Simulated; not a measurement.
Crystal: HfCo.

```
CELL_PARAMETERS angstrom
1.58300 -4.69880 0.00000
1.58300 4.69880 0.00000
0.00000 0.00000 4.18000
ATOMIC_POSITIONS crystal
Hf 0.14052 0.85948 0.25000
Hf 0.85948 0.14052 0.75000
Co 0.41517 0.58483 0.25000
Co 0.58483 0.41517 0.75000
```

The cell comes from a database or a generator and needn't be the stable form of this composition.

Base run:

```yaml
Program: an electronic-structure code
Functional: LDA
Potentials_or_basis: built-in PAW
Cutoff: 420 eV
Density_cutoff: 1680 eV
k_mesh: 7 × 7 × 5
Occupations: fermi-dirac, width 0.05 eV
Spin: collinear spin, antiferromagnetic start
Starting_moments: "[0.0, 0.0, 2.0, -2.0] μB"
Hubbard_terms: Co d U = 4 eV, Hf d U = 4 eV
```

Its results: band gap on the k mesh none (metal or under the smearing width); pressure 0.0 GPa; net moment 0.00 μB per cell; site moments Hf +0.06, -0.06; Co +0.83, -0.83 μB; largest force 0.125 eV/Å.

Q: The run is repeated on the same cell with these changes: hubbard terms from Co d U = 4 eV, Hf d U = 4 eV to Co d U = 2 eV, Hf d U = 2 eV. What comes out?

A: Band gap on the k mesh none (metal or under the smearing width); pressure -5.9 GPa; net moment 0.00 μB per cell; site moments Hf +0.02, -0.02; Co +0.30, -0.30 μB; largest force 0.087 eV/Å.

Caveats: the magnetic or orbital state may not be the lowest; the PAW data sets come from PBE, with cores solved anew for the run's functional, which leaves a small shift of forces and pressure; the U is typed as a test and isn't derived for this compound.

Not every run made on this cell is shown here.

Time and hardware: of two timed runs behind this (LDA+U single point; inputs of 4 atoms), the shorter took 3.2 min of wall time and the longer 3.6 min, on 2 threads of Arm Neoverse V1. Launch command: `dft run input.yaml --threads 2 --pin off --max-ram 5632MiB --backend cpu --events-out ev --progress --plain --runs-dir out`. The hosts were shared with other jobs. The program was a development build.
